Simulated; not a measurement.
# Fe$_{2}$B: a prediction, then the measurements

Theory: DFT PBE, scalar-relativistic, plane waves, PAW.

Plane waves to 420 eV, a k mesh through Γ of 12×12×12 on the computed 6-atom cell and Gaussian smearing (0.10 eV); collinear spin from starting moments 2.06 2.06 2.06 2.06 -0.13 -0.13 μB.

Relaxed structure, symmetry kept:

```cif
data_structure
_symmetry_space_group_name_H-M 'I4/mcm'
_symmetry_Int_Tables_number 140
_cell_length_a 5.0489
_cell_length_b 5.0489
_cell_length_c 4.2313
_cell_angle_alpha 90.000
_cell_angle_beta 90.000
_cell_angle_gamma 90.000
_cell_volume 107.86
loop_
_atom_site_label
_atom_site_type_symbol
_atom_site_symmetry_multiplicity
_atom_site_Wyckoff_symbol
_atom_site_fract_x
_atom_site_fract_y
_atom_site_fract_z
_atom_site_occupancy
Fe1 Fe 8 h 0.66668 0.16668 0.00000 1
B1 B 4 a 0.00000 0.00000 0.75000 1
```

```json
{"Space group": "I4/mcm (No. 140)", "Volume per atom": "60.7 bohr³", "Formation energy from the elements' standard states (uncorrected)": "-0.313 eV/atom", "Kohn–Sham band gap": "none (metal)", "Density of states at the Fermi level": "4.57 states/eV per cell", "Löwdin character within 0.5 eV of the Fermi level": "Fe 3d 89 %", "Bader charges (e)": "Fe (4 in the cell) 0.28, B (2 in the cell) -0.56", "Total moment": "7.31 μB per cell", "Site moments (μB; atoms counted from 1 over the whole cell)": "Fe (atom 1) 1.87, Fe (atom 2) 1.87, Fe (atom 3) 1.87, Fe (atom 4) 1.87, B (atom 5) -0.12, B (atom 6) -0.12"}
```

Only parallel moments were tried here.

Only this magnetic start was tried.

**The experiment to reproduce.**

A printed reference work, data compilation, original work of 1968 reports, for a bulk crystal of Fe2B: lattice constant a 5.1087 Å; lattice constant c 4.2497 Å.

Measured lattice constant a of Fe2B: 5.1087 Å (a printed reference work, data compilation, original work of 1968). This calculation gives 5.049 Å (-1.2 %). Measured lattice constant c of Fe2B: 4.2497 Å (a printed reference work, data compilation, original work of 1968). This calculation gives 4.231 Å (-0.4 %). The calculation is for 0 K without zero-point motion.

Timing: 3 timed runs behind this needed 0.82 to 86 s of wall time each, on 1 to 8 threads of Arm Neoverse V2 (where recorded). Launch command of the longest: `dft run input.yaml --threads 2 --pin off --max-ram 5120MiB --backend cpu --events-out ev --progress --plain --runs-dir out`. Some hosts were shared, and the program was a development build.
